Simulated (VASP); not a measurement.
The system is Al2O3.

```xyz
5
Lattice="1.5008 0.8665 5.7667 -1.5008 0.8665 5.7667 0.0000 -1.7330 5.7667" Properties=species:S:1:pos:R:3 pbc="T T T"
Al    0.0000    0.0000    5.3066
Al    0.0000    0.0000   13.9623
O     0.0000    0.0000    3.3475
O     0.0000    0.0000    7.2293
O     0.0000    0.0000   16.8128
```

Measurements of this composition are mostly on another form, of space group No. 167.

Base run:

```yaml
Program: VASP 6.6.1
Functional: TB-mBJ
Potentials_or_basis: VASP PAW PBE potentials, release 64 (Al, O)
Cutoff: 520 eV
k_mesh: 10 × 10 × 10
Occupations: gaussian, width 0.02 eV
Spin: no spin polarisation
```

Its results: band gap on the k mesh 6.24 eV, direct.

Question: The run is repeated on the same cell with these changes: functional from TB-mBJ to r2SCAN. What comes out?

Answer: Band gap on the k mesh 5.10 eV, direct.

Timing: of two timed runs behind this (inputs of 5 atoms), the shorter took 11 min of wall time and the longer 21 min, on 2 MPI ranks of Intel Xeon Platinum 8488C (Sapphire Rapids). The hosts were shared with other jobs.
